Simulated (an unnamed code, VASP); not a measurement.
## One calculation of CuO, two programs

The input INCAR:

```
SYSTEM = CuO
ALGO = Normal ; EDIFF = 1E-7
ENCUT = 520 ; GGA = PE
ISIF = 2 ; ISMEAR = -1
LASPH = .True. ; LCHARG = .False.
LREAL = .False. ; LWAVE = .False.
NBANDS = 34 ; NELM = 80
PREC = Accurate ; SIGMA = 0.05
```

The input KPOINTS:

```
k-points
0
Gamma
  7 7 7
  0 0 0
```

POSCAR

```
CuO
1.0
    4.0759960844      0.0000000000      0.0000000000
    0.0000000000      4.0759960844      0.0000000000
    0.0000000000      0.0000000000      3.8082810784
Cu O
3 3
Direct
    0.5000000000      0.0000000000      0.5000000000
    0.0000000000      0.5000000000      0.5000000000
    0.0000000000      0.0000000000      0.0000000000
    0.0000000000      0.0000000000      0.5000000000
    0.5000000000      0.0000000000      0.0000000000
    0.0000000000      0.5000000000      0.0000000000
```

The input input.yaml:

```yaml
crystal:
  lattice:
    - [4.0759960844, 0.0, 0.0]
    - [0.0, 4.0759960844, 0.0]
    - [0.0, 0.0, 3.8082810784]
  atoms:
    - { symbol: Cu, position: [0.5, 0.0, 0.5] }
    - { symbol: Cu, position: [0.0, 0.5, 0.5] }
    - { symbol: Cu, position: [0.0, 0.0, 0.0] }
    - { symbol: O, position: [0.0, 0.0, 0.5] }
    - { symbol: O, position: [0.5, 0.0, 0.0] }
    - { symbol: O, position: [0.0, 0.5, 0.0] }
hamiltonian:
  xc: pbe
  pseudopotentials: { kind: paw }
kpoints:
  mp_grid: { grid: [7, 7, 7] }
scf:
  occupations: { method: fermi_dirac, width: 0.05 }
output:
  forces: true
  stress: true
  eigenvalues: true
```

Change from the starting cell: volume scaled by 0.94.

Alike in both runs: task single point; functional PBE; k mesh 7 × 7 × 7; occupations fermi-dirac, width 0.05 eV; no spin polarisation.

|  | VASP | unnamed code |
| --- | --- | --- |
| version | VASP 6.6.1 | unnamed code |
| potentials or method | VASP PAW PBE potentials, release 64 (Cu, O) | unnamed-code PAW |
| plane-wave cutoff (eV) | 520 | 420 |
| valence electrons in the cell | 51 | 75 |

|  | VASP | unnamed code | unnamed code less VASP |
| --- | --- | --- | --- |
| gap on the k mesh at the Fermi level (eV) | none | none | - |
| pressure (GPa) | 13.2 | 12.4 | -0.73 |
| largest component of the traceless stress (GPa) | 4.94 | 4.26 | -0.686 |

A gap of «none» marks a metal or a gap that the smearing closes. The functional is the same, so the differences come from potentials, cutoffs and numerics. The two sets of potentials don't hold the same shells in valence.

Caveats: an odd number of electrons without spin polarisation forces a metal; a magnetic or distorted state may lie lower; the run has no spin polarisation; semilocal functionals often make such compounds metallic where correlation or magnetic order opens a gap, which also shifts bond lengths; the pressure holds a Pulay correction of +0.7 GPa for the finite cutoff (unnamed code).

Run times:

- unnamed code: 1.6 s of wall time on 2 threads of an Intel Xeon 6975P-C (Granite Rapids), started by `dft run input.yaml --threads 2 --pin off --max-ram 5120MiB --backend cpu --events-out ev --progress --plain --runs-dir out`.

Each time is that of a single run on a shared host, so it is rough. A time includes anything else that the run computed. The unnamed code was a development build. These times show the scale of the cost.
